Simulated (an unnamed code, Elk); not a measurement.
# What U does to GdZn (Pm-3m)

```yaml
crystal:
  lattice:
    - [3.61800, 0.00000, 0.00000]
    - [0.00000, 3.61800, 0.00000]
    - [0.00000, 0.00000, 3.61800]
  atoms:
    - { symbol: Gd, position: [0.00000, 0.00000, 0.00000] }
    - { symbol: Zn, position: [0.50000, 0.50000, 0.50000] }
```

The source of the geometry is a structure as deposited in COD; atoms and cell stay fixed.

Settings: LDA, 11×11×11 k mesh, Fermi–Dirac smearing of 0.05 eV. PAW means the unnamed code on its default frozen-core files; LAPW is all-electron LAPW in the unnamed code; Elk is version 11.2.3 with local patches, all-electron APW+lo. Site moments are integrated in spheres about the atoms, whose radii differ between the methods. Start moments of the first PAW run (μB): Gd1 7.

U is Dudarev's effective value on Löwdin-orthogonalised free-atom orbitals with fully localised double counting, unless a row says otherwise (a row with U and J takes Liechtenstein's form); the search for lower states is left at its default. Gaps are Kohn–Sham gaps on the k mesh over both spins.

```csv
run,largest site moment PAW (μB),largest site moment LAPW (μB),gap PAW (eV),gap LAPW (eV),Gd f electrons PAW,electrons LAPW,P PAW (GPa),P LAPW (GPa)
no U,7.08,7.17,metal,metal,7.16,7.15,-5.9,-5.9
U = 3 eV on Gd f,7.25,7.36,metal,metal,7.03,7.03,-6.1,-6.1
U = 6 eV on Gd f,7.28,7.39,metal,metal,7.01,7.01,-5.9,-5.9
U = 8 eV on Gd f,7.28,7.40,metal,metal,7.01,7.01,-5.8,-5.8
"U = 6.6, J = 0.6 eV on Gd f",7.28,–,metal,–,7.01,–,-5.9,–
```

Elk, which applies U and J inside its spheres: no U: largest sphere moment 7.05 μB; U = 6.6, J = 0.6 eV on Gd f: largest sphere moment 7.32 μB.

Elk makes no search for lower states. The PAW files were made with PBE; the program remakes their cores once for the run's functional and then keeps them frozen. Spin–orbit coupling is left out although heavy atoms are present. With open f shells a run can end in a state that isn't the lowest. None of this fixes the real material's magnetic order: only patterns that fit the cell were computed, at zero temperature, with a functional that can overstate moments.

Wall-clock times with 2 atoms in the input: unnamed code (9 runs), 15 to 65 s each. They ran on one thread of Arm Neoverse V1. The hosts were shared, and the unnamed code was a development build.
